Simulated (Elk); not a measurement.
CdTe:

```
Te Cd
1.0
     0.00000    3.20500    3.20500
     3.20500    0.00000    3.20500
     3.20500    3.20500    0.00000
Te Cd
1 1
Direct
  0.75000 0.75000 0.75000
  0.00000 0.00000 0.00000
```

Base run:

- Program: Elk 11.2.3 (patched build)
- Functional: PBE
- Potentials or basis: APW+lo
- rgkmax: 8
- k mesh: 7 × 7 × 7
- Occupations: fermi-dirac, width 0.05 eV
- Spin: no spin polarisation

Its results: band gap on the k mesh 0.86 eV, direct.

Q: The run is repeated on the same cell with these changes: functional from PBE to LDA; tasks from [0] to [0, 21]. What comes out?

A: Band gap on the k mesh 0.61 eV, direct.

Caveats: spin-orbit coupling is left out, which moves the levels of the heavy elements; an odd mesh through Γ misses points on the zone boundary, where band edges often lie (some runs).

Not every run made on this cell is shown here.

Wall-clock times with 2 atoms in the input: PBE single point, 14 s on 4 threads; LDA band structure, 26 s on 2 threads. They ran on Arm Neoverse V1. The times give a sense of scale, and aren't a controlled comparison. The hosts were shared with other jobs, which can slow a run.
